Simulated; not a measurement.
# HgO: the cost of one run

Method: DFT PBE, scalar-relativistic, plane waves, PAW.

2 further runs of the same task are left out: 2 set aside as unsound or not needed.

## Step 1: The structure to begin with

Symmetry: P3_121, No. 152, trigonal system. Conventional cell: a = 4.726 Å, b = 4.726 Å, c = 10.416 Å, α = 90.00°, β = 90.00°, γ = 120.00°. Hg (site symmetry 2) is surrounded by 2 Te at 2.74 Å. Around Te (site symmetry 2) lie 2 Hg at 2.74 Å.

As a file:

```cif
data_structure
_symmetry_space_group_name_H-M 'P3_121'
_symmetry_Int_Tables_number 152
_cell_length_a 4.7258
_cell_length_b 4.7258
_cell_length_c 10.4156
_cell_angle_alpha 90.000
_cell_angle_beta 90.000
_cell_angle_gamma 120.000
_cell_volume 201.45
loop_
_atom_site_label
_atom_site_type_symbol
_atom_site_symmetry_multiplicity
_atom_site_Wyckoff_symbol
_atom_site_fract_x
_atom_site_fract_y
_atom_site_fract_z
_atom_site_occupancy
Hg1 Hg 3 a 0.31868 0.31868 0.00000 1
Te1 Te 3 b 0.48660 0.48660 0.50000 1
```

It goes back to an entry of the Materials Project, which need not be the stable form.

This cell was relaxed beforehand with the same method: volume 33.57 Å³/atom, gap on the mesh 0.60 eV.

## Step 2: The substitution Te → O

HgO starts from the relaxed positions of HgTe, with all lengths scaled by 0.816, a guess from tabulated radii.

## Step 3: Probe: one point at the start (HgO)

input.yaml

```yaml
crystal:
  lattice:
    - [3.854005071, 0.0, 0.0]
    - [-1.9270025355, 3.3376662978, 0.0]
    - [0.0, 0.0, 8.4942683127]
  atoms:
    - { symbol: Hg, position: [0.3186779444, 0.3186779444, 0.0] }
    - { symbol: Hg, position: [0.0, 0.6813220556, 0.6666666667] }
    - { symbol: Hg, position: [0.6813220556, 0.0, 0.3333333333] }
    - { symbol: O, position: [0.486601704, 0.486601704, 0.5] }
    - { symbol: O, position: [0.0, 0.513398296, 0.1666666667] }
    - { symbol: O, position: [0.513398296, 0.0, 0.8333333333] }
basis:
  ecutwfc: 420
kpoints:
  mp_grid: { grid: [6, 6, 2] }
hamiltonian:
  xc: pbe
scf:
  occupations: { method: gaussian, width: 0.1 }
output:
  forces: true
  stress: true
  eigenvalues: true
```

The run is started by

```bash
$ dft run input.yaml --threads 1 --pin off --max-ram 2560MiB --backend cpu --events-out ev --progress --plain --runs-dir out
```

Q: Estimate wall time and peak memory on 1 thread of AMD EPYC 9R45 (Zen 5), shared host.

About 1.5 s, with a peak of 0.4 GiB.
